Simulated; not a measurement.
ZnNi3C: convergence with ecutrho ratio

Input of the first run (ecutrho ratio 4); the others differ in this setting and in those tied to it:

File input.yaml:

```yaml
crystal:
  lattice:
    - [3.766253, 0.0, 0.0]
    - [0.0, 3.766253, 0.0]
    - [0.0, 0.0, 3.766253]
  atoms:
    - { symbol: Zn, position: [0.0, 0.0, 0.0] }
    - { symbol: Ni, position: [0.5, 0.0, 0.5], spin: 1.0 }
    - { symbol: Ni, position: [0.5, 0.5, 0.0], spin: 1.0 }
    - { symbol: Ni, position: [0.0, 0.5, 0.5], spin: 1.0 }
    - { symbol: C, position: [0.5, 0.5, 0.5] }
hamiltonian:
  xc: pbesol
  pseudopotentials: { kind: paw, level: accurate }
magnetization:
  spin_polarized: true
kpoints:
  mp_grid: { grid: [6, 6, 6] }
scf:
  occupations: { method: fermi_dirac, width: 0.1 }
output:
  forces: true
  stress: true
  eigenvalues: true
basis:
  ecutrho_ratio: 4
```

Potentials or basis: built-in PAW earlier set.

Launch:

```console
$ dft run input.yaml --threads 2 --pin off --max-ram 5632MiB --backend cpu --events-out ev --progress --plain --runs-dir out
```

The cell comes from a database or a generator and needn't be the stable form of this composition.

Hardware: 2 threads of Intel(R) Xeon(R) Processor @ 2.50GHz (Skylake/Cascade Lake), with other jobs on the host.

| ecutrho ratio | energy less the tightest run, at zero smearing (meV/atom) | SCF cycles | CPU time (s) | peak memory (GiB) |
| --- | --- | --- | --- | --- |
| 4 | 0.00 | 12 | 71 | 0.78 |
| 5 | 0.00 | 12 | 76 | 0.81 |
| 6 | 0.00 | 12 | 80 | 0.85 |
| 8 | 0.00 | 12 | 82 | 0.97 |
| 10 | 0.00 | 12 | 86 | 1.1 |
| 12 | 0.00 | 12 | 89 | 1.2 |

Against the tightest run, the energy stays within 1 meV/atom from 4 on. The tightest run that finished is the yardstick and may itself not be fully converged.

Caveat, for the tightest run too: the starting moments weren't kept.
